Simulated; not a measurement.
MoS2 — 95Mo NMR of the central transition

Cell: a computed structure from the Materials Project (it need not be an observed phase); its layers are parted by 12 Å of empty space, so it stands for a thin sheet, not for a bulk crystal.

```cif
data_structure
_symmetry_space_group_name_H-M 'P 1'
_symmetry_Int_Tables_number 1
_cell_length_a 3.1837
_cell_length_b 3.1837
_cell_length_c 34.4792
_cell_angle_alpha 90.000
_cell_angle_beta 90.000
_cell_angle_gamma 120.000
_cell_volume 302.66
loop_
_atom_site_label
_atom_site_type_symbol
_atom_site_fract_x
_atom_site_fract_y
_atom_site_fract_z
_atom_site_occupancy
Mo1 Mo 0.66667 0.33333 0.90644 1
Mo2 Mo 0.66667 0.33333 0.27910 1
Mo3 Mo 0.33333 0.66667 0.72090 1
Mo4 Mo 0.33333 0.66667 0.09356 1
S5 S 0.33333 0.66667 0.95145 1
S6 S 0.33333 0.66667 0.32409 1
S7 S 0.66667 0.33333 0.76591 1
S8 S 0.66667 0.33333 0.13857 1
S9 S 0.33333 0.66667 0.86143 1
S10 S 0.33333 0.66667 0.23409 1
S11 S 0.66667 0.33333 0.67591 1
S12 S 0.66667 0.33333 0.04855 1
```

Sites (sets of like atoms) are named by element and the number of their first atom in this list.

Method: Kohn–Sham DFT, PBE, plane waves and PAW (field gradients read without the response of the frozen cores, which leaves them typically 4 to 6 % off), scalar-relativistic, collinear spin, 420 eV cutoff, Γ-centred 10×10×1 k-points, Fermi–Dirac smearing 0.02 eV. Start moments as typed (μB): 2 on each Mo, none on the rest.

95Mo has I = 5/2 and Q = -22.00 mb (Pyykkö 2018); at 14.1 T its Larmor frequency is ν₀ = 39.3 MHz (from the bare nuclear moment; shielding lowers the observed one by a per cent or two). Only the quadrupole interaction is simulated: positions count from each site's isotropic chemical shift, and J coupling is left out, as are shift anisotropy and dipolar coupling, which fast spinning averages.

Task: Simulate the second-order pattern (fast magic-angle spinning, Gaussian broadening 0.1 kHz) of site Mo2 (6 S at 2.41 Å).

Result: The calculation gives C_Q = 4.22 MHz and η = 0.00, so ν_Q = 0.632 MHz and the centre of gravity lies at -69.0 ppm (-2.71 kHz).

(offset (kHz), height): (-7.018, 0), (-6.741, 4), (-6.464, 7), (-6.187, 6), (-5.910, 7), (-5.633, 7), (-5.357, 7), (-5.080, 7), (-4.803, 8), (-4.526, 8), (-4.249, 88), (-3.972, 74), (-3.695, 55), (-3.418, 49), (-3.141, 46), (-2.864, 45), (-2.587, 45), (-2.311, 47), (-2.034, 49), (-1.757, 55), (-1.480, 67), (-1.203, 100), (-0.926, 96), (-0.649, 0)

An axis of threefold or higher order runs through Mo2, so V_zz lies along it and η is zero.

Without spin–orbit coupling (the program notes it for Mo) the gradients can shift by some per cent, and by up to a factor of two, as the program warns. The start moments die out, and the run ends without spin.

The run took 72 s of wall time (68 s of CPU time) and 0.95 GiB at its peak, on 1 thread of Intel Xeon Platinum 8259CL CPU @ 2.50GHz (Skylake/Cascade Lake) (x86_64; 8 cores open to the job, memory cap 3.0 GiB, no GPU), a shared host with a load of 0.5 a core.
